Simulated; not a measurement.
A plane-wave DFT run (scalar-relativistic PAW potentials unless the input names others): input and command.

```yaml
crystal:
  lattice:
    - [3.3174137827, 0.0, 0.0]
    - [-1.6587068913, 5.1453557354, 0.0]
    - [0.0, 0.0, 26.7826174437]
  atoms:
    - { symbol: P, position: [0.8947174868, 0.7894349736, 0.3173700262] }
    - { symbol: P, position: [0.3947174868, 0.7894349736, 0.3728857487] }
    - { symbol: P, position: [0.6052825132, 0.2105650264, 0.3957263344] }
    - { symbol: P, position: [0.1052825132, 0.2105650264, 0.451242057] }
    - { symbol: P, position: [0.9303465819, 0.7839853352, 0.4712727916] }
    - { symbol: P, position: [0.4325629536, 0.7747156475, 0.5276840497] }
    - { symbol: P, position: [0.5541969746, 0.2034669069, 0.5460377927] }
    - { symbol: P, position: [-0.0235522143, 0.3433074508, 0.6113824109] }
    - { symbol: "N", position: [0.3314725912, 1.1789803671, 0.605493871] }
basis:
  ecutwfc: 420
kpoints:
  mp_grid: { grid: [1, 1, 1] }
hamiltonian:
  xc: pbesol
scf:
  occupations: { method: gaussian, width: 0.1 }
  max_iter: 100
output:
  forces: true
  eigenvalues: true
efield:
  axis: 3
  dipole_correction: true
  ramp_width: 0.04
```

```bash
dft run input.yaml --threads 1 --pin off --max-ram 2560MiB --backend cpu --events-out ev --progress --plain --runs-dir out
```

Abridged log:
```
Pseudopotentials: kind: paw
Pseudopotential: P, paw, valence charge 5, recommended cutoff 420 eV (normal)
Pseudopotential: N, paw, valence charge 5, recommended cutoff 420 eV (normal)
Functional definition: PBEsol
Crystal: 9 atoms, lattice volume = 457.160 Å³
Basis set: ecut = 420 eV, 8905 PW (Γ), exchange–correlation on 48×80×360 points (8 copies of the dense FFT grid, shifted against one another)
Bands: 32, of which v1, the nominal top of the filled ones, is band 23 counted from 1 (22 counted from 0)
Symmetry: 1 space group operations
Space group: P1 (ITA 1), of the structure as read, at distance tolerance 7.7e-5 Å
k-points: 1
Initial density: superposition of atomic densities (neutral atoms: chi_scale 0, normalization atom), corrected by the library's trained network
Initial wavefunctions: pseudopotential atomic-orbital guess
Functional: x = pbesol(κ = 0.804, μ = 0.12345679), c = pbesol(β = 0.046)
SCF iter   1: F=—  HF=-6287.974302 eV  |F-HF|=—  |Δ(HF+E_count)|=         —  Δρ=2.15e-2  dr2=2.38e0  ethr=1.77e-3  p=0.043 e·Å  D=1.70e-2 V/Å  ΔV_dip=-0.45 eV  dr2_dipole=2.36e-2  V_vac-E_F(+/−)=4.87/5.32 eV  ⟨swp⟩=9.0  Hψ=220  notcnv=0
efield: sawtooth ramp at fractional position 0.9444 (placed from the atoms, in the widest stretch of the axis that holds none; the zero of the levels goes with the place), width 0.0400; the density the first Hamiltonian is built on has a dipole p = 0.043 e·Å; the dipole correction subtracts the counter field D = 1.70e-2 V/Å, which shifts the + side's vacuum level by -0.45 eV against the − side's; the planar-averaged density in the ramp window peaks in size at 3.9e-6 e/Å³
SCF iter   2: F=—  HF=-6287.715867 eV  |F-HF|=—  |Δ(HF+E_count)|=   2.58e-1  Δρ=1.27e-2  dr2=9.53e-1  ethr=1.77e-3  p=0.046 e·Å  D=1.83e-2 V/Å  ΔV_dip=-0.49 eV  dr2_dipole=1.00e-2  V_vac-E_F(+/−)=5.01/5.50 eV  ⟨swp⟩=4.0  Hψ=78  notcnv=0  defer=2
SCF iter   3: F=—  HF=-6287.530445 eV  |F-HF|=—  |Δ(HF+E_count)|=   1.85e-1  Δρ=4.79e-3  dr2=3.92e-1  ethr=1.77e-3  p=0.077 e·Å  D=3.05e-2 V/Å  ΔV_dip=-0.82 eV  dr2_dipole=3.04e-2  V_vac-E_F(+/−)=4.79/5.60 eV  ⟨swp⟩=3.0  Hψ=67  notcnv=0  defer=2
SCF iter   4: F=—  HF=-6287.492811 eV  |F-HF|=—  |Δ(HF+E_count)|=   3.76e-2  Δρ=2.79e-3  dr2=1.23e-1  ethr=8.72e-4  p=0.062 e·Å  D=2.45e-2 V/Å  ΔV_dip=-0.66 eV  dr2_dipole=2.98e-3  V_vac-E_F(+/−)=5.01/5.66 eV  ⟨swp⟩=3.0  Hψ=42  notcnv=0  defer=2
SCF iter   5: F=—  HF=-6287.483273 eV  |F-HF|=—  |Δ(HF+E_count)|=   9.54e-3  Δρ=1.84e-3  dr2=5.98e-2  ethr=2.74e-4  p=0.072 e·Å  D=2.84e-2 V/Å  ΔV_dip=-0.76 eV  dr2_dipole=2.89e-3  V_vac-E_F(+/−)=4.97/5.73 eV  ⟨swp⟩=2.0  Hψ=31  notcnv=0  defer=2
SCF iter   6: F=—  HF=-6287.477659 eV  |F-HF|=—  |Δ(HF+E_count)|=   5.61e-3  Δρ=9.94e-4  dr2=1.20e-2  ethr=1.33e-4  p=0.075 e·Å  D=2.97e-2 V/Å  ΔV_dip=-0.80 eV  dr2_dipole=2.07e-5  V_vac-E_F(+/−)=5.05/5.84 eV  ⟨swp⟩=2.0  Hψ=42  notcnv=0  defer=2
SCF iter   7: F=—  HF=-6287.476801 eV  |F-HF|=—  |Δ(HF+E_count)|=   8.58e-4  Δρ=5.46e-4  dr2=4.35e-3  ethr=2.68e-5  p=0.077 e·Å  D=3.06e-2 V/Å  ΔV_dip=-0.82 eV  dr2_dipole=5.38e-5  V_vac-E_F(+/−)=5.06/5.87 eV  ⟨swp⟩=3.0  Hψ=48  notcnv=0  defer=2
SCF iter   8: F=—  HF=-6287.476773 eV  |F-HF|=—  |Δ(HF+E_count)|=   2.76e-5  Δρ=3.90e-4  dr2=2.22e-3  ethr=9.66e-6  p=0.075 e·Å  D=2.97e-2 V/Å  ΔV_dip=-0.80 eV  dr2_dipole=3.86e-4  V_vac-E_F(+/−)=5.07/5.87 eV  ⟨swp⟩=2.0  Hψ=48  notcnv=0  defer=2
   ...
SCF iter  13: F=—  HF=-6287.476529 eV  |F-HF|=—  |Δ(HF+E_count)|=   1.11e-5  Δρ=5.62e-5  dr2=5.58e-5  ethr=3.91e-7  p=0.073 e·Å  D=2.91e-2 V/Å  ΔV_dip=-0.78 eV  dr2_dipole=1.67e-5  V_vac-E_F(+/−)=5.06/5.84 eV  ⟨swp⟩=2.0  Hψ=55  notcnv=0  defer=2
SCF iter  14: F=—  HF=-6287.476545 eV  |F-HF|=—  |Δ(HF+E_count)|=   1.60e-5  Δρ=3.58e-5  dr2=1.44e-5  ethr=1.24e-7  p=0.074 e·Å  D=2.94e-2 V/Å  ΔV_dip=-0.79 eV  dr2_dipole=5.45e-7  V_vac-E_F(+/−)=5.06/5.85 eV  ⟨swp⟩=2.0  Hψ=33  notcnv=0  defer=2
SCF iter  15: F=—  HF=-6287.476546 eV  |F-HF|=—  |Δ(HF+E_count)|=   1.13e-6  Δρ=2.32e-5  dr2=5.26e-6  ethr=3.20e-8  p=0.074 e·Å  D=2.94e-2 V/Å  ΔV_dip=-0.79 eV  dr2_dipole=6.28e-7  V_vac-E_F(+/−)=5.06/5.85 eV  ⟨swp⟩=2.0  Hψ=33  notcnv=0  defer=2
SCF iter  16: F=—  HF=-6287.476546 eV  |F-HF|=—  |Δ(HF+E_count)|=   2.65e-7  Δρ=1.24e-5  dr2=1.15e-6  ethr=1.17e-8  p=0.074 e·Å  D=2.94e-2 V/Å  ΔV_dip=-0.79 eV  dr2_dipole=1.25e-8  V_vac-E_F(+/−)=5.06/5.85 eV  ⟨swp⟩=2.0  Hψ=49  notcnv=0  defer=2
SCF iter  17: F=—  HF=-6287.476547 eV  |F-HF|=—  |Δ(HF+E_count)|=   3.32e-7  Δρ=7.18e-6  dr2=3.79e-7  ethr=2.56e-9  p=0.074 e·Å  D=2.93e-2 V/Å  ΔV_dip=-0.79 eV  dr2_dipole=1.11e-8  V_vac-E_F(+/−)=5.06/5.84 eV  ⟨swp⟩=2.0  Hψ=42  notcnv=0  defer=2
SCF iter  18: F=—  HF=-6287.476547 eV  |F-HF|=—  |Δ(HF+E_count)|=   9.27e-8  Δρ=4.32e-6  dr2=2.39e-7  ethr=8.43e-10  p=0.074 e·Å  D=2.93e-2 V/Å  ΔV_dip=-0.79 eV  dr2_dipole=4.55e-10  V_vac-E_F(+/−)=5.06/5.84 eV  ⟨swp⟩=2.0  Hψ=43  notcnv=0  defer=2
SCF iter  19: F=—  HF=-6287.476547 eV  |F-HF|=—  |Δ(HF+E_count)|=   2.50e-8  Δρ=3.05e-6  dr2=1.17e-7  ethr=5.31e-10  p=0.074 e·Å  D=2.93e-2 V/Å  ΔV_dip=-0.79 eV  dr2_dipole=5.26e-9  V_vac-E_F(+/−)=5.06/5.84 eV  ⟨swp⟩=3.0  Hψ=49  notcnv=0  defer=2
SCF iter  20: F=-6287.476547 eV  HF=-6287.476547 eV  |F-HF|=3.82e-8  |Δ(HF+E_count)|=   5.64e-9  Δρ=2.20e-6  dr2=7.15e-8  ethr=2.22e-10  p=0.074 e·Å  D=2.93e-2 V/Å  ΔV_dip=-0.79 eV  dr2_dipole=3.83e-9  V_vac-E_F(+/−)=5.06/5.84 eV  ⟨swp⟩=17.0  Hψ=163  notcnv=0
SCF 1 converged in 20 iterations: F = -6287.476547 eV  dr2 = 7.15e-8
SCF converged after 20 iterations
Free energy (F): -6287.476547 eV
Harris-Foulkes:  -6287.476547 eV  (|F-HF|=3.82e-8)
Internal energy: -6287.420128 eV  (E = F + TS)
E sigma→0 (E₀):  -6287.448337 eV
Entropy (-TS):   -0.056419 eV (-6.269 meV/atom)
Fermi energy:    -0.896652 eV
Dipole field:    D = 0.029273 V/Å  (p = 0.073957 e·Å, saw-weighted, corrected)
Work function:   Φ+ = 5.0598 eV   Φ− = 5.8438 eV
Levels:          The Fermi level and band energies are counted from a zero that moves with the ramp; work functions are not
--- Forces (eV/Å), atoms counted from 1 ---
  atom   1  P      0.04161716    -0.42205614     0.26625576
  atom   2  P     -0.05339171    -0.00533021    -1.52386029
  atom   3  P      0.06778467    -0.02345727    -0.87859089
  atom   4  P      0.08808781     0.45756589    -0.98412670
  atom   5  P      0.21480562    -0.68485200    -0.10654471
  atom   6  P     -0.34659070    -0.38077802     0.93231721
  atom   7  P      1.08368536     0.50246909     5.47453980
  atom   8  P      0.66378166    -2.66183869    -0.19448788
  atom   9  N     -1.75978029     3.21831862    -2.98551106
```

Q: What should be changed?

A: The fault is one k-point for a small cell (kpoints.mp_grid.grid: [9, 6, 1] → [1, 1, 1], the first being the value of the sound run). Setting it back cures it. The run converged all the same, with an energy at zero smearing 955 meV/atom above the reference's, largest force 5.603 eV/Å, no gap on the mesh, so convergence alone doesn't show that an input is right. A reference run on usual settings, whose relaxation ended at this geometry, converged, and the end of its own relaxation has largest force 1.257 eV/Å (on an atom or along a direction that it held fixed), no gap on the mesh.

It took 3.9 s on 1 thread of Arm Neoverse V1, on a shared host, peak memory 0.4 GiB.